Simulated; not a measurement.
# Ionic part of the dielectric constant of CsI at 13 GPa, mode by mode

The calculation used DFT PBE, scalar-relativistic, plane waves, PAW. Cutoff 420 eV, 6×6×6 k-points (Γ-centred), fixed occupations. No spin polarisation. Phonons by linear response, acoustic sum rule imposed.

It takes space group Fm-3m (No. 225, cubic). The conventional cell has a = 6.717 Å, b = 6.717 Å, c = 6.717 Å, α = 90.00°, β = 90.00°, γ = 90.00°. Cs (site symmetry m-3m) is surrounded by 6 I at 3.36 Å. I (site symmetry m-3m) has 6 Cs at 3.36 Å as nearest neighbours.

Spin–orbit coupling is left out, which matters for heavy elements. Other phases may be more stable at this pressure.

The primitive cell has V = 75.76 Å³ and ε∞,zz = 3.796. Each polar mode adds Δε = (4.92064×10⁷/V)·S/ν² along z, with S its oscillator strength in e²/amu, ν in cm⁻¹ and V in Å³.

**Question.** From these modes, find each Δε and ε0,zz.
```csv
ν (cm⁻¹),S_zz (e²/amu)
133.4,0.02226
```

**Answer.**
```
ν (cm⁻¹)    Δε
   133.4  0.81
```

The sum is 0.812, so ε0,zz = 4.61; the run's tensor has 4.61.

**Question.** Where do the longitudinal modes lie for a wave vector along z?

**Answer.** At 147 cm⁻¹. The Lyddane–Sachs–Teller product Π(ν_LO/ν_TO)² = 1.21 matches ε0/ε∞ = 1.21.

This rock-salt form isn't the usual stable structure of the compound at low pressure.

Timing: the PBE phonon run behind this took 53 s on one thread (processor not recorded). The program was a development build.
